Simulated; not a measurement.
Relaxing RhPb

**What was measured.** A cell as deposited of hexagonal RhPb (space group P6/mmm), temperature not stated, from the Crystallography Open Database (1972), has a, c = 5.678, 4.428 Å and 20.61 Å³/atom.

The computed numbers are results of PBE, scalar-relativistic (no spin polarisation) in a plane-wave PAW code at 420 eV, Γ-centred 6×6×6 mesh, 0.05 eV Gaussian smearing. The datasets are the program's generated set soft_2.

The chain of runs began from a cell as deposited in COD, expanded in volume.

The first cell, 1 % over the database's volume:

```
CELL_PARAMETERS angstrom
5.69686 0.00000 0.00000
-2.84843 4.93363 0.00000
0.00000 0.00000 4.44271
ATOMIC_POSITIONS crystal
Rh 0.50000 0.00000 0.00000
Rh 0.50000 0.50000 0.00000
Rh 0.00000 0.50000 0.00000
Pb 0.33333 0.66667 0.50000
Pb 0.66667 0.33333 0.50000
Pb 0.00000 0.00000 0.00000
```

The runs in order:

| run | level | k-mesh | kind | V (Å³/atom) | P (GPa) | E − E(final) (meV/atom) | gap on the mesh (eV) |
| --- | --- | --- | --- | --- | --- | --- | --- |
| 1 | PBE | 6×6×6 | cell and atoms relaxed | 21.59 | 0.0 | 0.0 | metal |

The cell is relaxed to zero pressure at this level.

The final structure (symmetry read at 0.01 Å). It takes space group P6/mmm (No. 191, hexagonal). Conventional cell: a = 5.756 Å, b = 5.756 Å, c = 4.514 Å, α = 90.00°, β = 90.00°, γ = 120.00°. Rh (site symmetry mmm) has 6 Pb at 2.80 to 2.88 Å and 4 Rh at 2.88 Å as nearest neighbours. Pb (site symmetry -6m2) has 6 Rh at 2.80 Å as nearest neighbours. Pb (site symmetry 6/mmm) has 6 Rh at 2.88 Å as nearest neighbours. (Neighbours are counted to 15 % beyond the shortest distance.)

```json
{"atom": "Rh", "site": "3f", "symmetry": "mmm", "x": "0.5000", "y": "0.0000", "z": "0.0000"}
{"atom": "Pb", "site": "2d", "symmetry": "-6m2", "x": "0.3333", "y": "0.6667", "z": "0.5000"}
{"atom": "Pb", "site": "1a", "symmetry": "6/mmm", "x": "0.0000", "y": "0.0000", "z": "0.0000"}
```

At the final geometry the gap, band path included, is zero (metallic). The equation of state gives B0 = 109 GPa and B0′ = 5.3. Against the elements' standard states, run alike and uncorrected, the formation energy is -0.06 eV/atom. The runs in the table took roughly 1.1 core-minutes.

**Reading the result.**

The calculation's cell holds 93 valence electrons, an odd number. Without magnetic order each band takes two, so one stays part-filled and the crystal must be a metal. (Only strong correlation, outside this picture, could make a Mott insulator of it.)

**Against experiment.** PBE gives 5.756, 4.514 Å and 21.59 Å³/atom, +4.8 % in volume (+1.6 % in length) from the database's cell. PBE usually overestimates volumes by a few per cent. Spin–orbit coupling, left out, also moves the volume of such heavy elements' compounds.

No spin–orbit coupling, a notable omission for heavy elements.

Hardware for the timed run behind this: 4 threads of Arm Neoverse V2. The host was shared with other jobs. The program was a development build.
